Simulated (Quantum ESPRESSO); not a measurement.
Runs of Quantum ESPRESSO 7.5 on Ge2Mo. It takes space group I4/mmm (No. 139, tetragonal). Conventional cell: a = 3.320 Å, b = 3.320 Å, c = 8.186 Å, α = 90.00°, β = 90.00°, γ = 90.00°. Mo (site symmetry 4/mmm) is surrounded by 10 Ge at 2.70 to 2.77 Å. Around Ge (site symmetry 4mm) lie 5 Ge at 2.65 to 2.76 Å and 5 Mo at 2.70 to 2.77 Å. The cell comes from a database or a generator and needn't be the stable form of this composition.

```tsv
task	level	cell	k mesh	ASE optimiser	rVV10 parameter b	dispersion computed by	mesh quality	gap on the mesh (eV)	pressure (GPa)	relaxed volume (Å³/atom)	largest force (eV/Å)
relaxation of cell and atoms	PBEsol+rVV10	relaxed	6 × 6 × 6	LBFGS	6.3	-	coarse	none	0.0	(b)	0.01
band structure	PBEsol	as given	11 × 11 × 11	-	-	-	not flagged	none	-2.7	-	0.06
relaxation of cell and atoms	PBEsol+D3(BJ)	relaxed	6 × 6 × 6	FIRE	-	-	coarse	none	0.0	14.42	0.02
relaxation of cell and atoms	PBEsol	relaxed	6 × 6 × 6	BFGS	-	-	coarse	none	-0.1	14.80	0.01
relaxation of cell and atoms	PBEsol+D4	relaxed	6 × 6 × 6	LBFGS	-	dftd4 4.3.1 through ASE	coarse	none	0.0	14.56	0.01
relaxation of cell and atoms	PBEsol+D3	relaxed	6 × 6 × 6	LBFGS	-	-	coarse	none	0.0	(a)	0.01
```

Alike in all rows: potentials or basis GBRV 1.5 PBEsol; no spin polarisation; cutoff (eV) 612; smearing fermi-dirac 0.05 eV.

Question: Estimate the missing entries.

Answer: (a) 14.55; (b) 14.53.

Caveats: some runs use coarse meshes; pairwise dispersion overbinds metals, which lowers pressure and volume (some runs); rVV10's parameter b was fitted to another functional (some runs).

A k mesh can miss the band edges, and the runs leave out spin-orbit coupling on Ge, Mo.

A gap of «none» marks a metal or a gap under the smearing width.

Not every run made on this cell is shown here.

Run times: 6 timed runs behind this (inputs of 3 atoms) took 1.7 to 13 min of wall time each (median 3.7 min), on 2 MPI ranks of Arm Neoverse V2. For example: PBEsol band structure, 1.7 min; PBEsol cell relaxation, 3.3 min; PBEsol+D3 cell relaxation, 3.4 min; PBEsol+D4 cell relaxation, 4.1 min; PBEsol+D3(BJ) cell relaxation, 13 min. Each time covers all that its run computed. The hosts were shared, so the times are rough.
